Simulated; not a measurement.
# Relaxation: LaB2C2

The input file (plane waves):

```yaml
crystal:
  lattice:
    - [3.783673, 0.0, 0.0]
    - [0.0, 3.783673, 0.0]
    - [0.0, 0.0, 7.844652]
  atoms:
    - { symbol: C, position: [0.173, 0.5, 0.25] }
    - { symbol: C, position: [0.5, 0.827, 0.75] }
    - { symbol: C, position: [0.827, 0.5, 0.25] }
    - { symbol: C, position: [0.5, 0.173, 0.75] }
    - { symbol: La, position: [0.0, 0.0, 0.0] }
    - { symbol: La, position: [0.0, 0.0, 0.5] }
    - { symbol: B, position: [0.5, 0.226, 0.25] }
    - { symbol: B, position: [0.226, 0.5, 0.75] }
    - { symbol: B, position: [0.5, 0.774, 0.25] }
    - { symbol: B, position: [0.774, 0.5, 0.75] }
  symmetry: { tolerance: 0.0003 }
kpoints:
  mp_grid: { grid: [7, 7, 4], shift: [0, 0, 0] }
magnetization:
  spin_polarized: false
scf:
  occupations: { method: fermi_dirac }
  lower_state_search: "off"
hamiltonian:
  pseudopotentials: { kind: paw }
  xc: pbe
basis:
  ecutwfc: 420
  fft_grid_basis: typed
relax:
  max_steps: 80
  cell: { p_target: 0.0 }
output:
  forces: true
  stress: true
  eigenvalues: true
  bader: true
  populations: true
  elf: true
  write_potential: true
  volumetric_format: npy
  dos:
    e_range: [-12, 8]
    de: 0.05
    projected: { site_lists: { B: [B], C: [C], La: [La] } }
  write_density: true
checkpoint:
  read: saved_state
```

Launch command:

```bash
dft run input.yaml --threads 2 --pin off --max-ram 2560MiB --backend cpu --events-out ev --progress --plain --runs-dir out
```

Origin of the cell: a database entry, scaled a little.

The smearing width isn't typed, so it takes its default of 0.1 eV.

The saved state is a converged single point of the same cell.

Steps («new basis» is an SCF on plane waves selected anew at the same cell):

| step | ΔF (meV/atom) | max force component (eV/Å) | P (GPa) | volume (Å³) | SCF iterations | step was |
| --- | --- | --- | --- | --- | --- | --- |
| 1 | 0.0 | 5.013 | 10.08 | 112.31 | 6 | accepted |
| 2 | -43.5 | 1.943 | -0.79 | 119.97 | 7 | accepted |
| 3 | -59.7 | 0.602 | -0.45 | 118.04 | 6 | accepted |
| 4 | -62.8 | 0.108 | 0.27 | 117.20 | 6 | accepted |
| 5 | -62.8 | 0.041 | 0.13 | 117.34 | 4 | accepted |
| 6 | -62.8 | 0.001 | -0.01 | 117.40 | 4 | accepted |
| 7 | -63.9 | 0.002 | 0.11 | 117.40 | 6 | new basis |
| 8 | -63.9 | 0.002 | 0.01 | 117.49 | 5 | accepted |
| 9 | -63.9 | 0.002 | 0.01 | 117.49 | 4 | new basis |

Step 1, with forces in eV/Å:

```xyz
10
Lattice="3.784 0.000 0.000 0.000 3.784 0.000 0.000 0.000 7.845" Properties=species:S:1:pos:R:3:forces:R:3 pbc="T T T" step=1
C     0.655    1.892    1.961    5.013    0.000    0.000
C     1.892    3.129    5.883    0.000   -5.013    0.000
C     3.129    1.892    1.961   -5.013    0.000    0.000
C     1.892    0.655    5.883    0.000    5.013    0.000
La    0.000    0.000    0.000    0.000    0.000    0.000
La    0.000    0.000    3.922    0.000    0.000    0.000
B     1.892    0.855    1.961    0.000   -0.635    0.000
B     0.855    1.892    5.883   -0.635    0.000    0.000
B     1.892    2.929    1.961    0.000    0.635    0.000
B     2.929    1.892    5.883    0.635    0.000    0.000
```

Step 2, with forces in eV/Å:

```xyz
10
Lattice="3.819 0.000 0.000 0.000 3.819 0.000 0.000 0.000 8.227" Properties=species:S:1:pos:R:3:forces:R:3 pbc="T T T" step=2
C     0.685    1.909    2.057    1.943    0.000    0.000
C     1.909    3.133    6.171    0.000   -1.943    0.000
C     3.133    1.909    2.057   -1.943    0.000    0.000
C     1.909    0.685    6.171    0.000    1.943    0.000
La    0.000    0.000    0.000    0.000    0.000    0.000
La    0.000    0.000    4.114    0.000    0.000    0.000
B     1.909    0.854    2.057    0.000   -0.593    0.000
B     0.854    1.909    6.171   -0.593    0.000    0.000
B     1.909    2.965    2.057    0.000    0.593    0.000
B     2.965    1.909    6.171    0.593    0.000    0.000
```

Step 3, with forces in eV/Å:

```xyz
10
Lattice="3.835 0.000 0.000 0.000 3.835 0.000 0.000 0.000 8.028" Properties=species:S:1:pos:R:3:forces:R:3 pbc="T T T" step=3
C     0.704    1.917    2.007    0.602    0.000    0.000
C     1.917    3.130    6.021    0.000   -0.602    0.000
C     3.130    1.917    2.007   -0.602    0.000    0.000
C     1.917    0.704    6.021    0.000    0.602    0.000
La    0.000    0.000    0.000    0.000    0.000    0.000
La    0.000    0.000    4.014    0.000    0.000    0.000
B     1.917    0.849    2.007    0.000   -0.498    0.000
B     0.849    1.917    6.021   -0.498    0.000    0.000
B     1.917    2.986    2.007    0.000    0.498    0.000
B     2.986    1.917    6.021    0.498    0.000    0.000
```

Step 4, with forces in eV/Å:

```xyz
10
Lattice="3.832 0.000 0.000 0.000 3.832 0.000 0.000 0.000 7.981" Properties=species:S:1:pos:R:3:forces:R:3 pbc="T T T" step=4
C     0.714    1.916    1.995   -0.016    0.000    0.000
C     1.916    3.118    5.986    0.000    0.016    0.000
C     3.118    1.916    1.995    0.016    0.000    0.000
C     1.916    0.714    5.986    0.000   -0.016    0.000
La    0.000    0.000    0.000    0.000    0.000    0.000
La    0.000    0.000    3.991    0.000    0.000    0.000
B     1.916    0.835    1.995    0.000   -0.108    0.000
B     0.835    1.916    5.986   -0.108    0.000    0.000
B     1.916    2.997    1.995    0.000    0.108    0.000
B     2.997    1.916    5.986    0.108    0.000    0.000
```

Step 5, with forces in eV/Å:

```xyz
10
Lattice="3.832 0.000 0.000 0.000 3.832 0.000 0.000 0.000 7.990" Properties=species:S:1:pos:R:3:forces:R:3 pbc="T T T" step=5
C     0.714    1.916    1.998   -0.041    0.000    0.000
C     1.916    3.118    5.993    0.000    0.041    0.000
C     3.118    1.916    1.998    0.041    0.000    0.000
C     1.916    0.714    5.993    0.000   -0.041    0.000
La    0.000    0.000    0.000    0.000    0.000    0.000
La    0.000    0.000    3.995    0.000    0.000    0.000
B     1.916    0.833    1.998    0.000   -0.028    0.000
B     0.833    1.916    5.993   -0.028    0.000    0.000
B     1.916    2.999    1.998    0.000    0.028    0.000
B     2.999    1.916    5.993    0.028    0.000    0.000
```

Step 7, with forces in eV/Å:

```xyz
10
Lattice="3.833 0.000 0.000 0.000 3.833 0.000 0.000 0.000 7.989" Properties=species:S:1:pos:R:3:forces:R:3 pbc="T T T" step=7
C     0.714    1.917    1.997   -0.002    0.000    0.000
C     1.917    3.120    5.992    0.000    0.002    0.000
C     3.120    1.917    1.997    0.002    0.000    0.000
C     1.917    0.714    5.992    0.000   -0.002    0.000
La    0.000    0.000    0.000    0.000    0.000    0.000
La    0.000    0.000    3.995    0.000    0.000    0.000
B     1.917    0.833    1.997    0.000    0.000    0.000
B     0.833    1.917    5.992    0.000    0.000    0.000
B     1.917    3.001    1.997    0.000    0.000    0.000
B     3.001    1.917    5.992    0.000    0.000    0.000
```

Step 9, with forces in eV/Å:

```xyz
10
Lattice="3.834 0.000 0.000 0.000 3.834 0.000 0.000 0.000 7.993" Properties=species:S:1:pos:R:3:forces:R:3 pbc="T T T" step=9
C     0.714    1.917    1.998    0.002    0.000    0.000
C     1.917    3.120    5.995    0.000   -0.002    0.000
C     3.120    1.917    1.998   -0.002    0.000    0.000
C     1.917    0.714    5.995    0.000    0.002    0.000
La    0.000    0.000    0.000    0.000    0.000    0.000
La    0.000    0.000    3.996    0.000    0.000    0.000
B     1.917    0.833    1.998    0.000    0.001    0.000
B     0.833    1.917    5.995    0.001    0.000    0.000
B     1.917    3.001    1.998    0.000   -0.001    0.000
B     3.001    1.917    5.995   -0.001    0.000    0.000
```

```yaml
Free_energy_lowered_by: 63.9 meV/atom
Volume_change: 4.61 %
Final_pressure: 0.01 GPa
Relaxation_steps_listed: 9
Formation_energy_elements_under_the_same_functional_gases_as_molecules_uncorrected: -0.313 eV/atom
```

Caveats: no spin-orbit coupling, though heavy elements are present; the relaxation held the start's symmetry, so the end may be a saddle point.

Time: 3.6 min on 2 threads of Intel(R) Xeon(R) Platinum 8259CL CPU @ 2.50GHz (Skylake/Cascade Lake), with other jobs on the host, peak memory 0.55 GiB, from a saved density.
